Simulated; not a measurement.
Runs of the program on BaZrO3. The structure is cubic, space group Pm-3m (No. 221). The conventional cell has a = 4.191 Å, b = 4.191 Å, c = 4.191 Å, α = 90.00°, β = 90.00°, γ = 90.00°. Ba (site symmetry m-3m) has 12 O at 2.96 Å as nearest neighbours. Zr (site symmetry m-3m) has 6 O at 2.10 Å as nearest neighbours. O (site symmetry 4/mmm) has 2 Zr at 2.10 Å as nearest neighbours.

```tsv
task	level	cutoff (eV)	basis error allowed	gap on the mesh (eV)	pressure (GPa)
band structure	LDA	319	0.002 eV/atom	(b)	-5.1
single point	PBEsol	346	0.001 eV/atom	3.15	-1.2
band structure	r2SCAN	320	0.002 eV/atom	3.75	(a)
band structure	PBEsol	319	0.002 eV/atom	3.15	-1.2
band structure	PBE	320	0.002 eV/atom	3.24	4.0
```

Alike in all rows: potentials or basis all-electron LAPW, scalar-relativistic; no spin polarisation; cell as given; k mesh 6 × 6 × 6; smearing fermi-dirac 0.05 eV.

Question: Estimate the missing entries.

Answer: (a) 1.6; (b) 3.13.

Caveats: spin-orbit coupling is left out, which moves the levels of the heavy elements.

A k mesh can miss the band edges, and the runs leave out spin-orbit coupling on Ba, Zr.

Not every run made on this cell is shown here.

Wall time of the runs with 5 atoms in the input: PBEsol single point, 9.4 s; PBEsol band structure, 47 s; PBE band structure, 47 s; LDA band structure, 49 s; r2SCAN band structure, 55 s. They ran on 4 threads of AMD EPYC (Zen 3) or Arm Neoverse V2. The times give a sense of scale, and aren't a controlled comparison. The hosts were shared with other jobs. The program was a development build.
